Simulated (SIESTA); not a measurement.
# Cd3Pt2 in SIESTA: the effect of functional

Cd3Pt2, a slab with vacuum:

```
CELL_PARAMETERS angstrom
2.98546 0.00000 0.00000
0.00000 2.98546 0.00000
0.00000 0.00000 22.69211
ATOMIC_POSITIONS crystal
Cd 0.00000 0.00000 0.33051
Pt 0.50000 0.50000 0.41526
Cd 0.00000 0.00000 0.50000
Pt 0.50000 0.50000 0.58474
Cd 0.00000 0.00000 0.66949
```

Alike in all runs:

- Program: SIESTA 5.4.2
- Task: single point
- Basis: DZP (energy shift 0.003 Ry; two zetas on semicore shells)
- Grid cutoff: 800 Ry
- Energy shift: 0.003 Ry
- k mesh: 9 × 9 × 1
- Occupations: fermi-dirac, width 0.05 eV
- Spin: no spin polarisation

```csv
functional,potentials or basis,largest force (eV/Å)
LDA,PseudoDojo 0.4 standard (LDA files),0.70
PBEsol,PseudoDojo 0.4 standard (PBEsol files),?
AM05,PseudoDojo 0.4 standard (PBEsol files),0.45
WC,PseudoDojo 0.4 standard (PBEsol files),0.38
PW91,PseudoDojo 0.4 standard (PBE files),0.21
revPBE,PseudoDojo 0.4 standard (PBE files),0.22
RPBE,PseudoDojo 0.4 standard (PBE files),0.22
BLYP,PseudoDojo 0.4 standard (PBE files),0.46
```

What does the run with functional PBEsol give?

Largest force 0.44 eV/Å.

Caveats: the potentials were made for another functional, which shifts forces and pressure (some runs).

Runs at the PBE level aren't shown here.

Run times: 8 timed runs behind this (inputs of 5 atoms) took 70 to 81 s of wall time each (median 78 s), on one thread of Arm Neoverse V2. Of these: LDA single point, 70 s; BLYP single point, 76 s; PW91 single point, 80 s; AM05 single point, 81 s. The times give a sense of scale, and aren't a controlled comparison. The hosts were shared with other jobs, which can slow a run.
